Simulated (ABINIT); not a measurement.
# CaF2 (Pmc2_1) in ABINIT: reference runs

How does CaF2 come out in PBE? The cell is run as given.

Everything below comes from runs of ABINIT 10.8.3 (patched build). Logs are shortened: lines on timing, memory, paths and dates and some standing lists are left out, and cuts for length are marked. The log counts tension as positive stress, the text compression.

## (1) The structure

It takes space group Pmc2_1 (No. 26, orthorhombic). Conventional cell: a = 3.533 Å, b = 4.167 Å, c = 5.978 Å, α = 90.00°, β = 90.00°, γ = 90.00°. Around Ca (site symmetry m) lie 7 F at 2.22 to 2.44 Å. Around F (site symmetry m) lie 4 Ca at 2.42 to 2.44 Å and 2 F at 2.71 Å. F (site symmetry m) has 3 Ca at 2.22 to 2.31 Å as nearest neighbours.

The cell comes from a database or a generator and needn't be the stable form of this composition.

## (2) Single point, PBE

Input file run.abi:

```
# Pseudopotentials
pp_dirpath "./"
pseudos "Ca.GGA_PBE-JTH.xml, F.GGA_PBE-JTH.xml"

# Structure
acell 3.532502 4.167439 5.977778 Angstrom
rprim
     1.0000000000     0.0000000000     0.0000000000
     0.0000000000     1.0000000000     0.0000000000
     0.0000000000     0.0000000000     1.0000000000
ntypat 2
znucl 20 9
natom 6
typat 1 1 2 2 2 2
xred
     0.0000000000     0.8550330000     0.2019110000
     0.0000000000     0.1449670000     0.7019110000
     0.5000000000     0.9103650000     0.4800810000
     0.0000000000     0.3668200000     0.3510080000
     0.0000000000     0.6331800000     0.8510080000
     0.5000000000     0.0896350000     0.9800810000
chkprim 0
chksymtnons 0
tolsym 1.0e-6

# Plane-wave basis
ecut 23.0
pawecutdg 45.0
pawxcdev 0

# k points
kptopt 1
ngkpt 8 7 5
nshiftk 1
shiftk 0.0 0.0 0.0

# Exchange and correlation
ixc 11

# Bands and occupations
nband 29
occopt 3
tsmear 0.05 eV

# SCF cycle
nstep 100
tolvrs 1.0e-9

# Output
iomode 3
prtwf 0
prtden 0
prteig 0
prtebands 0
enunit 2
```

Potentials or basis: JTH PAW PBE v2.0.

Launch:

```bash
> abinit run.abi > log 2>&1
```

run.abo:

```text
.Version 10.8.3 of ABINIT
 Symmetries : space group Pm c 2_1 (# 26); Bravais oP (primitive ortho.)
================================================================================
 Values of the parameters that define the memory need of the present run
     intxc =       0    ionmov =       0      iscf =      17    lmnmax =      18
     lnmax =       6     mgfft =      50  mpssoang =       3    mqgrid =    3412
     natom =       6  nloc_mem =       2    nspden =       1   nspinor =       1
    nsppol =       1      nsym =       4    n1xccc =       1    ntypat =       2
    occopt =       3   xclevel =       2
       mpw =        3148          nfft =       54000          nkpt =          60
 PAW method is used; the additional fine FFT grid is defined by:
   mgfftf=        72    nfftf =    155520
================================================================================
================================================================================

--------------------------------------------------------------------------------
------------- Echo of variables that govern the present computation ------------
--------------------------------------------------------------------------------
 -outvars: echo values of preprocessed input variables --------
            acell      6.6754613192E+00  7.8753183564E+00  1.1296363261E+01 Bohr
              amu      4.00780000E+01  1.89984032E+01
          chkprim           0
      chksymtnons           0
             ecut      2.30000000E+01 Hartree
           enunit           2
                       outvar_i_n : Printing only first  50 k-points.
              ixc          11
                       outvar_i_n : Printing only first  50 k-points.
         kptrlatt        8    0    0      0    7    0      0    0    5
          kptrlen      5.34036906E+01
            natom           6
            nband          29
            ngfft          30      36      50
          ngfftdg          45      48      72
             nkpt          60
            nstep         100
             nsym           4
           ntypat           2
                       prtocc : prtvol=0, do not print more k-points.
           occopt           3
        pawecutdg      4.50000000E+01 Hartree
         pawxcdev           0
           prtden           0
        prtebands           0
           prteig           0
            prtwf           0
          spgroup          26
           tolsym      1.00000000E-06
           tolvrs      1.00000000E-09
           tsmear      1.83746611E-03 Hartree
            typat      1  1  2  2  2  2
           useylm           1
                       outvars : Printing only first  50 k-points.
           xangst      0.0000000000E+00  3.5632978705E+00  1.2069791338E+00
                       0.0000000000E+00  6.0414112951E-01  4.1958681338E+00
                       1.7662510000E+00  3.7938906052E+00  2.8698176400E+00
                       0.0000000000E+00  1.5286999740E+00  2.0982479002E+00
                       0.0000000000E+00  2.6387390260E+00  5.0871369002E+00
                       1.7662510000E+00  3.7354839476E-01  5.8587066400E+00
            xcart      0.0000000000E+00  6.7336570803E+00  2.2808600025E+00
                       0.0000000000E+00  1.1416612762E+00  7.9290416332E+00
                       3.3377306596E+00  7.1694141955E+00  5.4231693709E+00
                       0.0000000000E+00  2.8888242795E+00  3.9651138757E+00
                       0.0000000000E+00  4.9864940769E+00  9.6132955064E+00
                       3.3377306596E+00  7.0590416088E-01  1.1071351002E+01
             xred      0.0000000000E+00  8.5503300000E-01  2.0191100000E-01
                       0.0000000000E+00  1.4496700000E-01  7.0191100000E-01
                       5.0000000000E-01  9.1036500000E-01  4.8008100000E-01
                       0.0000000000E+00  3.6682000000E-01  3.5100800000E-01
                       0.0000000000E+00  6.3318000000E-01  8.5100800000E-01
                       5.0000000000E-01  8.9635000000E-02  9.8008100000E-01
            znucl       20.00000    9.00000

================================================================================

 chkinp: Checking input parameters for consistency.

================================================================================
== DATASET  1 ==================================================================

--- !DatasetInfo
iteration_state: {dtset: 1, }
dimensions: {natom: 6, nkpt: 60, mband: 29, nsppol: 1, nspinor: 1, nspden: 1, mpw: 3148, }
cutoff_energies: {ecut:  23.0, pawecutdg:  45.0, }
electrons: {nelect:   4.80000000E+01, charge:   0.00000000E+00, occopt:   3.00000000E+00, tsmear:   1.83746611E-03, }
meta: {optdriver: 0, ionmov: 0, optcell: 0, iscf: 17, paral_kgb: 0, }
...

 Exchange-correlation functional for the present dataset will be:
  GGA: Perdew-Burke-Ernzerhof functional - ixc=11
  J.P.Perdew, K.Burke, M.Ernzerhof, PRL 77, 3865 (1996)

 Real(R)+Recip(G) space primitive vectors, cartesian coordinates (Bohr,Bohr^-1):
 R(1)=  6.6754613  0.0000000  0.0000000  G(1)=  0.1498024  0.0000000  0.0000000
 R(2)=  0.0000000  7.8753184  0.0000000  G(2)=  0.0000000  0.1269790  0.0000000
 R(3)=  0.0000000  0.0000000 11.2963633  G(3)=  0.0000000  0.0000000  0.0885241
 Unit cell volume ucvol=  5.9386544E+02 bohr^3
 Angles (23,13,12)=  9.00000000E+01  9.00000000E+01  9.00000000E+01 degrees

 Coarse grid specifications (used for wave-functions):

 getcut: wavevector=  0.0000  0.0000  0.0000  ngfft=  30  36  50
         ecut(hartree)=     23.000   => boxcut(ratio)=   2.05023

[... 92 lines left out ...]
...

 Integrated electronic density in atomic spheres:
 ------------------------------------------------
 Atom  Sphere_radius  Integrated_density
    1        1.91415          7.41243236
    2        1.91415          7.41243236
    3        1.40289          5.66936975
    4        1.40289          5.68223957
    5        1.40289          5.68223957
    6        1.40289          5.66936975

================================================================================

 ----iterations are completed or convergence reached----

 Mean square residual over all n,k,spin=   97.255E-08; max=  15.176E-05
 reduced coordinates (array xred) for    6 atoms
       0.000000000000      0.855033000000      0.201911000000
       0.000000000000      0.144967000000      0.701911000000
       0.500000000000      0.910365000000      0.480081000000
       0.000000000000      0.366820000000      0.351008000000
       0.000000000000      0.633180000000      0.851008000000
       0.500000000000      0.089635000000      0.980081000000
 rms dE/dt=  2.6385E-03; max dE/dt=  6.3278E-03; dE/dt below (all hartree)
    1       0.000000000000      0.000697960205     -0.001965730628
    2       0.000000000000     -0.000697960205     -0.001965730628
    3       0.000000000000     -0.006327779790      0.003860672784
    4       0.000000000000     -0.001183387746     -0.001399205393
    5       0.000000000000      0.001183387746     -0.001399205393
    6       0.000000000000      0.006327779790      0.003860672784

 cartesian coordinates (angstrom) at end:
    1      0.00000000000000     3.56329787048700     1.20697913375800
    2      0.00000000000000     0.60414112951300     4.19586813375800
    3      1.76625100000000     3.79389060523500     2.86981764001800
    4      0.00000000000000     1.52869997398000     2.09824790022400
    5      0.00000000000000     2.63873902602000     5.08713690022400
    6      1.76625100000000     0.37354839476500     5.85870664001800

 cartesian forces (hartree/bohr) at end:
    1     -0.00000000000000    -0.00008862628445     0.00018864267784
    2     -0.00000000000000     0.00008862628445     0.00018864267784
    3     -0.00000000000000     0.00080349511013    -0.00032713423878
    4     -0.00000000000000     0.00015026538511     0.00013849156094
    5     -0.00000000000000    -0.00015026538511     0.00013849156094
    6     -0.00000000000000    -0.00080349511013    -0.00032713423878
 frms,max,avg= 3.0510863E-04 8.0349511E-04   0.000E+00  0.000E+00 -1.463E-05 h/b

 cartesian forces (eV/Angstrom) at end:
    1     -0.00000000000000    -0.00455734678244     0.00970039651553
    2     -0.00000000000000     0.00455734678244     0.00970039651553
    3     -0.00000000000000     0.04131737979791    -0.01682191891170
    4     -0.00000000000000     0.00772695677772     0.00712152239618
    5     -0.00000000000000    -0.00772695677772     0.00712152239618
    6     -0.00000000000000    -0.04131737979791    -0.01682191891170
 frms,max,avg= 1.5689317E-02 4.1317380E-02   0.000E+00  0.000E+00 -7.522E-04 e/A
 length scales=  6.675461319221  7.875318356427 11.296363261477 bohr
              =  3.532502000000  4.167439000000  5.977778000000 angstroms
 Fermi (or HOMO) energy (hartree) =   0.18368   Average Vxc (hartree)=  -0.33605
 Eigenvalues (hartree) for nkpt=  60  k points:
 kpt#   1, nband= 29, wtk=  0.00357, kpt=  0.0000  0.0000  0.0000 (reduced coord)
  -1.34249   -1.34002   -0.74345   -0.72574   -0.71153   -0.70922   -0.64318   -0.64118
  -0.64012   -0.63981   -0.63579   -0.62117   -0.07779   -0.06730   -0.06584   -0.06103
  -0.04869   -0.04477   -0.03438   -0.01784   -0.00551   -0.00534   -0.00433   -0.00361
   0.24047    0.27412    0.31807    0.33038    0.34460
      occupation numbers for kpt#   1
   2.00000    2.00000    2.00000    2.00000    2.00000    2.00000    2.00000    2.00000
   2.00000    2.00000    2.00000    2.00000    2.00000    2.00000    2.00000    2.00000
   2.00000    2.00000    2.00000    2.00000    2.00000    2.00000    2.00000    2.00000
   0.00000    0.00000    0.00000    0.00000    0.00000
 prteigrs : prtvol=0 or 1, do not print more k-points.

 Fermi (or HOMO) energy (eV) =   4.99829   Average Vxc (eV)=  -9.14440
 Eigenvalues (   eV  ) for nkpt=  60  k points:
 kpt#   1, nband= 29, wtk=  0.00357, kpt=  0.0000  0.0000  0.0000 (reduced coord)
 -36.53100  -36.46381  -20.23043  -19.74837  -19.36161  -19.29874  -17.50171  -17.44733
 -17.41868  -17.41000  -17.30071  -16.90282   -2.11675   -1.83125   -1.79161   -1.66072
  -1.32496   -1.21833   -0.93554   -0.48554   -0.15004   -0.14520   -0.11788   -0.09821
   6.54363    7.45907    8.65519    8.99012    9.37703
 prteigrs : prtvol=0 or 1, do not print more k-points.

--- !EnergyTerms
iteration_state     : {dtset: 1, }
comment             : Components of total free energy in Hartree
kinetic             :  5.92681959569656E+01
hartree             :  4.90137976683262E+01
xc                  : -2.28717808604726E+01
Ewald energy        : -1.15603331318834E+02
psp_core            :  4.47051472387733E+00
local_psp           : -1.54819912261667E+02
PAW spherical_terms :  8.39968508856415E+00
internal            : -1.72142831003241E+02
'-kT*entropy'       :  3.75981243595609E-15
total_energy        : -1.72142831003241E+02
total_energy_eV     : -4.68424506390581E+03
...

--- !EnergyTermsDC
iteration_state     : {dtset: 1, }
comment             : '"Double-counting" decomposition of free energy'
band_energy         : -1.97205347032655E+01
Ewald energy        : -1.15603331318834E+02
psp_core            :  4.47051472387733E+00
xc_dc               : -4.22026868081191E+01
PAW spherical_terms :  9.13206929674061E-01
internal            : -1.72142831176667E+02
'-kT*entropy'       :  3.75981243595609E-15
total_energy_dc     : -1.72142831176667E+02
total_energy_dc_eV  : -4.68424506862498E+03
...

--- !EnergyTermsWithPAWCore
iteration_state     : {dtset: 1, }
comment             : 'Components of total free energy, including PAW core contributions'
Total energy        : -1.76085403129965E+03
Total energy DC     : -1.76085403147307E+03
Total energy (eV)   : -4.79152791684874E+04
Total energy DC (eV): -4.79152791732066E+04
...

 Cartesian components of stress tensor (hartree/bohr^3)
  sigma(1 1)=  2.75069264E-06  sigma(3 2)=  0.00000000E+00
  sigma(2 2)=  1.82999509E-05  sigma(3 1)=  0.00000000E+00
  sigma(3 3)=  1.47564497E-05  sigma(2 1)=  0.00000000E+00

-Cartesian components of stress tensor (GPa)         [Pressure= -3.5116E-01 GPa]
- sigma(1 1)=  8.09281716E-02  sigma(3 2)=  0.00000000E+00
- sigma(2 2)=  5.38403143E-01  sigma(3 1)=  0.00000000E+00
- sigma(3 3)=  4.34149740E-01  sigma(2 1)=  0.00000000E+00

== END DATASET(S) ==============================================================
================================================================================

 -outvars: echo values of variables after computation  --------
            acell      6.6754613192E+00  7.8753183564E+00  1.1296363261E+01 Bohr
           etotal     -1.7214283118E+02
            fcart     -0.0000000000E+00 -8.8626284454E-05  1.8864267784E-04
                      -0.0000000000E+00  8.8626284454E-05  1.8864267784E-04
                      -0.0000000000E+00  8.0349511013E-04 -3.2713423878E-04
                      -0.0000000000E+00  1.5026538511E-04  1.3849156094E-04
                      -0.0000000000E+00 -1.5026538511E-04  1.3849156094E-04
                      -0.0000000000E+00 -8.0349511013E-04 -3.2713423878E-04
           strten      2.7506926417E-06  1.8299950889E-05  1.4756449719E-05
                       0.0000000000E+00  0.0000000000E+00  0.0000000000E+00
           xangst      0.0000000000E+00  3.5632978705E+00  1.2069791338E+00
                       0.0000000000E+00  6.0414112951E-01  4.1958681338E+00
                       1.7662510000E+00  3.7938906052E+00  2.8698176400E+00
                       0.0000000000E+00  1.5286999740E+00  2.0982479002E+00
                       0.0000000000E+00  2.6387390260E+00  5.0871369002E+00
                       1.7662510000E+00  3.7354839476E-01  5.8587066400E+00
             xred      0.0000000000E+00  8.5503300000E-01  2.0191100000E-01
                       0.0000000000E+00  1.4496700000E-01  7.0191100000E-01
                       5.0000000000E-01  9.1036500000E-01  4.8008100000E-01
                       0.0000000000E+00  3.6682000000E-01  3.5100800000E-01
                       0.0000000000E+00  6.3318000000E-01  8.5100800000E-01
                       5.0000000000E-01  8.9635000000E-02  9.8008100000E-01
 Calculation completed.
```

It took 4.3 min on 1 thread of Arm Neoverse V2, shared host; peak memory 0.26 GiB.

Results:

```
Free energy                                           : -4684.2451 eV
Pressure                                              : -0.4 GPa
Largest force                                         : 0.045 eV/Å
Band gap on the k mesh                                : 6.27 eV, indirect (least direct gap 6.64 eV)
Valence electrons inside the program's atomic spheres : Ca 7.41; F 5.67, 5.68
```

Forces on the atoms (eV/Å):
```
Ca   0.000 -0.005  0.010
Ca   0.000  0.005  0.010
F    0.000  0.041 -0.017
F    0.000  0.008  0.007
F    0.000 -0.008  0.007
F    0.000 -0.041 -0.017
```

Stress tensor (GPa, compression positive):
```
-0.08  0.00  0.00
 0.00 -0.54  0.00
 0.00  0.00 -0.43
```

Caveat: an odd mesh through Γ misses points on the zone boundary, where band edges often lie.
